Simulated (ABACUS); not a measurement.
The system is ScRh3C.

```xyz
5
Lattice="4.0747 0.0000 0.0000 0.0000 4.0747 0.0000 0.0000 0.0000 4.0747" Properties=species:S:1:pos:R:3 pbc="T T T"
Rh    2.0374    2.0374    0.0000
Rh    2.0374    0.0000    2.0374
Rh    0.0000    2.0374    2.0374
Sc    0.0000    0.0000    0.0000
C     2.0374    2.0374    2.0374
```

The cell comes from a database or a generator and needn't be the stable form of this composition.

| Quantity | Value |
| --- | --- |
| Program | ABACUS 3.10.1 |
| Task | single point |
| Functional | PBE |
| Potentials or basis | PseudoDojo NC SR 0.4.1 PBE standard |
| Cutoff | 1211 eV |
| Density cutoff | 4844 eV |
| Basis | plane waves |
| k mesh | 7 × 7 × 7 |
| Occupations | fermi-dirac, width 0.05 eV |
| Spin | no spin polarisation |

On this cell: pressure 3.2 GPa; largest force zero by symmetry; band gap on the k mesh none (metal or under the smearing width).

The same run follows on a disturbed copy (atoms moved at random, drawn with an rms of 0.05 Å):

```xyz
5
Lattice="4.0747 0.0000 0.0000 0.0000 4.0747 0.0000 0.0000 0.0000 4.0747" Properties=species:S:1:pos:R:3 pbc="T T T"
Rh    2.0673    2.0630    0.0208
Rh    2.0596   -0.0123    2.0790
Rh    0.0229    2.0706    2.0253
Sc    0.0141   -0.0022   -0.0105
C     2.0276    2.0258    2.0215
```

Q: What changes?

A: The energy (extrapolated to zero smearing) moves by +4.1 meV/atom; pressure 3.4 GPa; largest force 0.388 eV/Å; band gap on the k mesh none (metal or under the smearing width).

Forces in eV/Å, atoms in the order of the input:
```
Rh  -0.024 -0.129 -0.365
Rh   0.027  0.282 -0.187
Rh  -0.255 -0.181  0.187
Sc   0.043  0.107  0.120
C    0.210 -0.080  0.245
```

Stress tensor (GPa, compression positive):
```
 3.45 -0.02 -0.01
-0.02  3.24 -0.10
-0.01 -0.10  3.47
```

Caveats: there are fewer bands than atomic start orbitals, so a level may be missed at k points of high symmetry.

Run times: of two timed runs behind this (PBE single point; inputs of 5 atoms), the shorter took 35 s of wall time and the longer 5 min, on 4 MPI ranks of AMD EPYC 7R43 (Zen 3). Launch command: `OMP_NUM_THREADS=1 mpirun -np 4 abacus > log`. The hosts were shared with other jobs, which can slow a run.
